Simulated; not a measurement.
## Na-23 fingerprints of the forms of Na2S

All values are calculated (DFT, PBE, plane waves and PAW, scalar-relativistic, 420 eV cutoff), not measured. Q(Na-23) = 104.0 mb, I = 3/2. The cells come from the COD and the Materials Project (computed, not necessarily observed phases), with the atoms as given or relaxed (PBE, cell held). Spin–orbit coupling is left out.

Question: Rank the structures by their largest Na-23 |C_Q|, smallest first.
A. Fm-3m, 3 atoms in the cell run; Na site: 4 S at 2.83 Å
B. Pnma, 12 atoms in the cell run; Na sites: (1) 4 S at 2.72–2.79 Å. (2) 5 S at 2.85–3.24 Å; also 8 Na at 3.26–3.53 Å.

Answer: A (0 MHz), B (1.49 MHz).

Timing: of two timed runs behind this (inputs of 3 to 12 atoms), the shorter took 2.7 s of wall time and the longer 33 s, on one thread of Arm Neoverse V2. The hosts were shared, so the times are rough. The program was a development build.
